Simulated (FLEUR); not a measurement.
# CaNi2 (Fd-3m) in FLEUR: band structure with PBE

Aim: the band structure of CaNi2 with PBE.

All numbers are computed with FLEUR MaX-R8.1 (later development tree); they aren't measurements. Logs are shortened: lines on timing, memory, paths and dates and some standing lists are left out, and cuts for length are marked.

### 1 Starting point

The structure is cubic, space group Fd-3m (No. 227). The conventional cell has a = 7.125 Å, b = 7.125 Å, c = 7.125 Å, α = 90.00°, β = 90.00°, γ = 90.00°. Ni (site symmetry -3m) is surrounded by 6 Ni at 2.52 Å. Ca (site symmetry -43m) is surrounded by 12 Ni at 2.95 Å and 4 Ca at 3.09 Å.

The cell is a database's computed one.

### 2 Band structure, PBE, collinear spin, ferromagnetic start

Contents of inp.xml:

```xml
<?xml version="1.0" encoding="UTF-8" standalone="no"?>
<fleurInput fleurInputVersion="0.39">
   <comment>
      CaNi2                                                                                               
   </comment>
   <calculationSetup>
      <cutoffs Kmax="4.45" Gmax="13.8" GmaxXC="13.8" numbands="0"/>
      <scfLoop itmax="60" minDistance="0.00001" maxIterBroyd="15" imix="Anderson" alpha="0.05" precondParam="0.0" spinf="2.0" sdNocoIR="T"/>
      <coreElectrons ctail="T" frcor="F" kcrel="0" coretail_lmax="0"/>
      <xcFunctional name="pbe" relativisticCorrections="F"/>
      <magnetism jspins="2"/>
      <soc l_soc="F" theta="0.0" phi="0.0" spav="F"/>
      <expertModes spex="0" secvar="F"/>
      <geometryOptimization l_f="F" forcealpha="1.0" forcemix="BFGS" epsdisp="0.00001" epsforce="0.00001"/>
      <ldaU l_linMix="F" mixParam="0.05" spinf="1.0"/>
   </calculationSetup>
   <cell>
      <bzIntegration valenceElectrons="92.0" mode="hist" fermiSmearingEnergy="0.00183747">
         <kPointListSelection listName="default-1"/>
         <!-- k-points included here -->
         <xi:include xmlns:xi="http://www.w3.org/2001/XInclude" href="kpts.xml"> </xi:include>
      </bzIntegration>
      <!-- symmetry operations included here -->
      <xi:include xmlns:xi="http://www.w3.org/2001/XInclude" href="sym.xml"> </xi:include>
      <bulkLattice scale="1.0">
[... 36 lines left out ...]
         <lo type="SCLO" l="3" n="4" eDeriv="2"/>
      </species>
   </atomSpecies>
   <atomGroups>
      <atomGroup species="Nickel (Ni1.001">
         <relPos label="                   1">.0000000000 .0000000000 1.000/2.000</relPos>
         <relPos label="                   2">.0000000000 1.000/2.000 .0000000000</relPos>
         <relPos label="                   3">1.000/2.000 .0000000000 .0000000000</relPos>
         <relPos label="                   4">.0000000000 .0000000000 .0000000000</relPos>
         <force calculate="T" relaxXYZ="TTT"/>
      </atomGroup>
      <atomGroup species="Calcium (Ca)">
         <relPos label="                   5">-3.000/8.000 -3.000/8.000 -3.000/8.000</relPos>
         <relPos label="                   6">3.000/8.000 3.000/8.000 3.000/8.000</relPos>
         <force calculate="T" relaxXYZ="TTT"/>
      </atomGroup>
   </atomGroups>
   <output dos="F" band="F" slice="F">
      <checks vchk="F" cdinf="F"/>
      <bandDOS minEnergy="-.5*Htr" maxEnergy="0.5*Htr" sigma="0.015" storeEVData="T"/>
      <vacuumDOS vacdos="F" integ="F" star="F" nstars="0" locx1="0.0" locy1="0.0" locx2="0.0" locy2="0.0" nstm="0" tworkf="0.0"/>
      <unfoldingBand unfoldBand="F" supercellX="1" supercellY="1" supercellZ="1"/>
      <plotting iplot="0" polar="F">
         <plot TwoD="T" vec1="  1.0  0.0  0.0" vec2="  0.0  1.0  0.0" vec3="  0.0  0.0  1.0" zero="  0.0  0.0  0.0" file="plot"/>
      </plotting>
      <chargeDensitySlicing numkpt="0" minEigenval="0.0" maxEigenval="0.0" nnne="0" pallst="F"/>
      <specialOutput eonly="F"/>
      <moessbauerParams electricFieldGradient="T" isomerShift="T" coreHyperfine="T" valenceHyperfine="T"/>
      <magneticCircularDichroism mcd="F" energyLo="-10.0" energyUp="0.0"/>
   </output>
  <!-- We include the file relax.xml here to enable relaxations (see documentation) -->
  <xi:include xmlns:xi="http://www.w3.org/2001/XInclude" href="relax.xml"> <xi:fallback/> </xi:include>
</fleurInput>
```

Contents of crystal.txt:

```
CaNi2
&input cartesian=F /
0.0000000000  3.5626648874  3.5626648874
3.5626648874  0.0000000000  3.5626648874
3.5626648874  3.5626648874  0.0000000000
1.8897261246
1.0 1.0 1.0

6
28 0.1250000000  0.1250000000  0.6250000000 : 1.001
28 0.1250000000  0.6250000000  0.1250000000 : 1.001
28 0.6250000000  0.1250000000  0.1250000000 : 1.001
28 0.1250000000  0.1250000000  0.1250000000 : 1.001
20 0.7500000000  0.7500000000  0.7500000000
20 0.5000000000  0.5000000000  0.5000000000

&kpt div1=7 div2=7 div3=7 gamma=T /
```

Contents of inp.xml (bands):

```
<?xml version="1.0" encoding="UTF-8" standalone="no"?>
<fleurInput fleurInputVersion="0.39">
   <comment>
      CaNi2                                                                                               
   </comment>
   <calculationSetup>
      <cutoffs Kmax="4.45" Gmax="13.8" GmaxXC="13.8" numbands="0"/>
      <scfLoop itmax="60" minDistance="0.00001" maxIterBroyd="15" imix="Anderson" alpha="0.05" precondParam="0.0" spinf="2.0" sdNocoIR="T"/>
      <coreElectrons ctail="T" frcor="F" kcrel="0" coretail_lmax="0"/>
      <xcFunctional name="pbe" relativisticCorrections="F"/>
      <magnetism jspins="2"/>
      <soc l_soc="F" theta="0.0" phi="0.0" spav="F"/>
      <expertModes spex="0" secvar="F"/>
      <geometryOptimization l_f="F" forcealpha="1.0" forcemix="BFGS" epsdisp="0.00001" epsforce="0.00001"/>
      <ldaU l_linMix="F" mixParam="0.05" spinf="1.0"/>
   </calculationSetup>
   <cell>
      <bzIntegration valenceElectrons="92.0" mode="hist" fermiSmearingEnergy="0.00183747">
         <kPointListSelection listName="path-1"/>
         <!-- k-points included here -->
         <xi:include xmlns:xi="http://www.w3.org/2001/XInclude" href="kpts.xml"> </xi:include>
      </bzIntegration>
      <!-- symmetry operations included here -->
      <xi:include xmlns:xi="http://www.w3.org/2001/XInclude" href="sym.xml"> </xi:include>
[... 37 lines left out ...]
         <lo type="SCLO" l="3" n="4" eDeriv="2"/>
      </species>
   </atomSpecies>
   <atomGroups>
      <atomGroup species="Nickel (Ni1.001">
         <relPos label="                   1">.0000000000 .0000000000 1.000/2.000</relPos>
         <relPos label="                   2">.0000000000 1.000/2.000 .0000000000</relPos>
         <relPos label="                   3">1.000/2.000 .0000000000 .0000000000</relPos>
         <relPos label="                   4">.0000000000 .0000000000 .0000000000</relPos>
         <force calculate="T" relaxXYZ="TTT"/>
      </atomGroup>
      <atomGroup species="Calcium (Ca)">
         <relPos label="                   5">-3.000/8.000 -3.000/8.000 -3.000/8.000</relPos>
         <relPos label="                   6">3.000/8.000 3.000/8.000 3.000/8.000</relPos>
         <force calculate="T" relaxXYZ="TTT"/>
      </atomGroup>
   </atomGroups>
   <output dos="F" band="T" slice="F">
      <checks vchk="F" cdinf="F"/>
      <bandDOS minEnergy="-.5*Htr" maxEnergy="0.5*Htr" sigma="0.015" storeEVData="T"/>
      <vacuumDOS vacdos="F" integ="F" star="F" nstars="0" locx1="0.0" locy1="0.0" locx2="0.0" locy2="0.0" nstm="0" tworkf="0.0"/>
      <unfoldingBand unfoldBand="F" supercellX="1" supercellY="1" supercellZ="1"/>
      <plotting iplot="0" polar="F">
         <plot TwoD="T" vec1="  1.0  0.0  0.0" vec2="  0.0  1.0  0.0" vec3="  0.0  0.0  1.0" zero="  0.0  0.0  0.0" file="plot"/>
      </plotting>
      <chargeDensitySlicing numkpt="0" minEigenval="0.0" maxEigenval="0.0" nnne="0" pallst="F"/>
      <specialOutput eonly="F"/>
      <moessbauerParams electricFieldGradient="T" isomerShift="T" coreHyperfine="T" valenceHyperfine="T"/>
      <magneticCircularDichroism mcd="F" energyLo="-10.0" energyUp="0.0"/>
   </output>
  <!-- We include the file relax.xml here to enable relaxations (see documentation) -->
  <xi:include xmlns:xi="http://www.w3.org/2001/XInclude" href="relax.xml"> <xi:fallback/> </xi:include>
</fleurInput>
```

Potentials or basis: all-electron, FLAPW.

The run is started by

```sh
> inpgen -f crystal.txt -profile fastHighL
> # inp.xml edited to the form shown
> fleur_MPI
> fleur_MPI   # second run, on inp.xml (bands)
```

The program printed:

```text
Welcome to FLEUR        (www.flapw.de)
      MaX-Release 8.1          (www.max-centre.eu)

 ========== k-point set info ==========
 Selected k-point list: default-1
 k-point list type: mesh
 7 x 7 x 7
 Number of k points: 20

 ------------Calculation Setup---------------------------
 Number of MPI-tasks      :            1
 Number of PE/node        :            1
 Number of OMP-threads    :            1
 Most efficient MPI parallelization for:
           1           2           4           5          10          20
 Additional eigenvalue parallelization possible
 Number of basis functions:         1124
 Approximate size of matrices (H+S) per k-point:         0.019 GB
 --------------------------------------------------------
 Iteration:     1   Distance:      21.59786386 me/bohr^3
 Iteration:     2   Distance:      17.85880939 me/bohr^3
 Iteration:     3   Distance:      11.87230700 me/bohr^3
 Iteration:     4   Distance:      11.51314390 me/bohr^3
 Iteration:     5   Distance:       4.81428067 me/bohr^3
 Iteration:     6   Distance:       8.06016518 me/bohr^3
 Iteration:     7   Distance:       5.88928307 me/bohr^3
 Iteration:     8   Distance:       5.32417443 me/bohr^3
 Iteration:     9   Distance:       3.36168953 me/bohr^3
 Iteration:    10   Distance:       1.84146249 me/bohr^3
[... 18 lines left out ...]
 Iteration:    29   Distance:       0.00055763 me/bohr^3
 Iteration:    30   Distance:       0.00055128 me/bohr^3
 Iteration:    31   Distance:       0.00052738 me/bohr^3
 Iteration:    32   Distance:       0.00029151 me/bohr^3
 Iteration:    33   Distance:       0.00020962 me/bohr^3
 Iteration:    34   Distance:       0.00007917 me/bohr^3
 Iteration:    35   Distance:       0.00007226 me/bohr^3
 Iteration:    36   Distance:       0.00003247 me/bohr^3
 Iteration:    37   Distance:       0.00001381 me/bohr^3
 Iteration:    38   Distance:       0.00000414 me/bohr^3

 ********************************************************************
 Run finished successfully
 Stop message:
   all done
 ********************************************************************
```

Wall time 14 min (1 thread of Arm Neoverse V2, shared host); peak memory 0.13 GiB.

Results:

| Item | Value |
| --- | --- |
| Free energy | -202566.4253 eV |
| Band gap along the path | none (metal or under the smearing width) |
| Net moment | 0.00 μB per cell |
| Valence electrons inside the program's atomic spheres | Ni 16.84; Ca 8.72 (radii Ni 2.2, Ca 2.66 bohr) |

Levels at the corners of the path, in eV from the Fermi level:
Spin up:
| point | band 44 | band 45 | band 46 | band 47 | band 48 | band 49 |
| --- | --- | --- | --- | --- | --- | --- |
| Γ | 0.15 | 0.15 | 0.48 | 0.48 | 0.60 | 0.60 |
| X | -0.72 | -0.68 | -0.68 | 0.68 | 0.68 | 1.59 |
| W | -0.98 | -0.49 | -0.49 | 0.20 | 0.20 | 2.51 |
| K | -0.84 | -0.63 | -0.48 | 0.02 | 1.02 | 1.54 |
| Γ | 0.15 | 0.15 | 0.48 | 0.48 | 0.60 | 0.60 |
| L | -0.62 | -0.62 | 0.15 | 1.12 | 1.68 | 1.68 |
| U | -0.84 | -0.63 | -0.48 | 0.02 | 1.02 | 1.54 |
| W | -0.98 | -0.49 | -0.49 | 0.20 | 0.20 | 2.51 |
| L | -0.62 | -0.62 | 0.15 | 1.12 | 1.68 | 1.68 |
| K | -0.84 | -0.63 | -0.48 | 0.02 | 1.02 | 1.54 |
| U | -0.84 | -0.63 | -0.48 | 0.02 | 1.02 | 1.54 |
| X | -0.72 | -0.68 | -0.68 | 0.68 | 0.68 | 1.59 |
Spin down:
| point | band 44 | band 45 | band 46 | band 47 | band 48 | band 49 |
| --- | --- | --- | --- | --- | --- | --- |
| Γ | 0.15 | 0.15 | 0.48 | 0.48 | 0.60 | 0.60 |
| X | -0.72 | -0.68 | -0.68 | 0.68 | 0.68 | 1.59 |
| W | -0.98 | -0.49 | -0.49 | 0.20 | 0.20 | 2.51 |
| K | -0.84 | -0.63 | -0.48 | 0.02 | 1.02 | 1.54 |
| Γ | 0.15 | 0.15 | 0.48 | 0.48 | 0.60 | 0.60 |
| L | -0.62 | -0.62 | 0.15 | 1.12 | 1.68 | 1.68 |
| U | -0.84 | -0.63 | -0.48 | 0.02 | 1.02 | 1.54 |
| W | -0.98 | -0.49 | -0.49 | 0.20 | 0.20 | 2.51 |
| L | -0.62 | -0.62 | 0.15 | 1.12 | 1.68 | 1.68 |
| K | -0.84 | -0.63 | -0.48 | 0.02 | 1.02 | 1.54 |
| U | -0.84 | -0.63 | -0.48 | 0.02 | 1.02 | 1.54 |
| X | -0.72 | -0.68 | -0.68 | 0.68 | 0.68 | 1.59 |

Core levels (eV from the Fermi level):
```tsv
atom	levels
1 Ni	1s1/2 -8202.2, 2s1/2 -973.2, 2p1/2 -847.9, 2p3/2 -830.4
2 Ni	1s1/2 -8202.2, 2s1/2 -973.2, 2p1/2 -847.9, 2p3/2 -830.4
3 Ni	1s1/2 -8202.2, 2s1/2 -973.2, 2p1/2 -847.9, 2p3/2 -830.4
4 Ni	1s1/2 -8202.2, 2s1/2 -973.2, 2p1/2 -847.9, 2p3/2 -830.4
5 Ca	1s1/2 -3941.7, 2s1/2 -407.0, 2p1/2 -329.8, 2p3/2 -326.1
6 Ca	1s1/2 -3941.7, 2s1/2 -407.0, 2p1/2 -329.8, 2p3/2 -326.1
```
